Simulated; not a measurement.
Crystal: NaTiO2.

```
Ti Na O
1.0
     1.50659    0.86983    5.39905
    -1.50659    0.86983    5.39905
     0.00000   -1.73966    5.39905
Ti Na O
1 1 2
Direct
  0.50000 0.50000 0.50000
  0.00000 0.00000 0.00000
  0.23620 0.23620 0.23620
  0.76380 0.76380 0.76380
```

The cell comes from a database or a generator and needn't be the stable form of this composition.

- Program: an electronic-structure code
- Task: relaxation of cell and atoms
- Functional: PBE0
- Potentials or basis: built-in PAW
- Cutoff: 420 eV (not typed: the program's choice for these potentials)
- k mesh: 6 × 6 × 6
- Occupations: fermi-dirac, width 0.05 eV
- Spin: no spin polarisation

At the start: volume 10.61 Å³/atom.

Q: Where does the relaxation end?

A: It ends after 8 steps and the volume is 10.38 Å³/atom (-2.2 %); space group R-3m (No. 166, to 0.05 Å).

Step by step:
| step | energy change (eV) | largest force (eV/Å) | volume (Å³) |
| --- | --- | --- | --- |
| 1 | 0.0000 | 0.1738 | 42.45 |
| 2 | -0.0288 | 0.1583 | 41.76 |
| 3 | -0.0323 | 0.0109 | 41.61 |
| 4 | -0.0325 | 0.0073 | 41.57 |
| 5 | -0.0325 | 0.0023 | 41.56 |
| 6 | -0.0310 | 0.0028 | 41.56 |
| 7 | -0.0311 | 0.0000 | 41.53 |
| 8 | -0.0310 | 0.0000 | 41.53 |

Final structure:
```
Ti Na O
1.0
     1.47956    0.85423    5.47664
    -1.47956    0.85423    5.47664
     0.00000   -1.70845    5.47664
Ti Na O
1 1 2
Direct
  0.50000 0.50000 0.50000
  0.00000 0.00000 0.00000
  0.23609 0.23609 0.23609
  0.76391 0.76391 0.76391
```

Caveat: the k mesh is coarse (spacing up to 0.41 Å⁻¹), so the values aren't converged, least of all with exact exchange; the plane-wave basis is chosen anew once the cell has moved, so the energies of steps on either side of that aren't comparable; the pressure holds a Pulay correction of +0.4 GPa for the finite cutoff; an odd number of electrons without spin polarisation forces a metal; a magnetic or distorted state may lie lower; the PAW data sets come from PBE, with cores solved anew for the run's functional, which leaves a small shift of forces and pressure.

Timing: the PBE0 cell relaxation behind this (4 atoms in its input) took 2.5 min (wall time) on one NVIDIA H100 GPU, with 2 threads of AMD EPYC 7R13 (Zen 3). The host was shared, and the program was a development build.
